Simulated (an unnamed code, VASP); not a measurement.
# One calculation of TaS2, two programs

```
CELL_PARAMETERS angstrom
3.33852 0.00000 0.00000
-1.66926 2.89124 0.00000
0.00000 0.00000 12.55107
ATOMIC_POSITIONS crystal
Ta 0.00000 0.00000 0.75000
Ta 0.00000 0.00000 0.25000
S 0.33333 0.66667 0.37347
S 0.66667 0.33333 0.87347
S 0.66667 0.33333 0.62653
S 0.33333 0.66667 0.12653
```

The cell is a database's computed one.

Alike in both runs: task band structure; functional LDA; k mesh 9 × 9 × 3; occupations fermi-dirac, width 0.05 eV; no spin polarisation.

|  | VASP | unnamed code |
| --- | --- | --- |
| version | VASP 6.6.1 | unnamed code |
| potentials or method | VASP PAW LDA potentials, release 64 (Ta_pv, S) | unnamed-code PAW |
| plane-wave cutoff (eV) | 520 | 420 |
| valence electrons in the cell | 46 | 50 |

The unnamed code gave:

* gap on the k mesh at the Fermi level (eV): none
* pressure (GPa): -5.5
* largest component of the traceless stress (GPa): 1.32
* rms of the force components (eV/Å): 0.128

Question: What did VASP give for the same quantities?

Answer: gap on the k mesh at the Fermi level (eV): none; pressure (GPa): -5.2; largest component of the traceless stress (GPa): 1.30; rms of the force components (eV/Å): 0.111.

Atom by atom the forces differ by 0.016 eV/Å (rms over components). A gap of «none» marks a metal or a gap that the smearing closes. The two sets of potentials don't hold the same shells in valence.

Caveats: spin-orbit coupling is left out, which moves the levels of the heavy elements; the PAW data sets come from PBE, with cores solved anew for the run's functional, which leaves a small shift of forces and pressure (unnamed code).

Cost of the runs:

|  | VASP | unnamed code |
| --- | --- | --- |
| wall time | not given | 19 s |
| run on | 1 core | 2 threads |
| processor | AMD EPYC 7R13 (Zen 3) | Intel Xeon at 2.5 GHz (Skylake/Cascade Lake) |
| launch command | `mpirun -np 1 vasp_std > vasp.out` | `dft run input.yaml --threads 2 --pin off --max-ram 5632MiB --backend cpu --events-out ev --progress --plain --runs-dir out` |

Each time is that of a single run on a host shared with other jobs, which can slow it. A time includes anything else that the run computed. The unnamed code was a development build. These times show the scale of the cost.
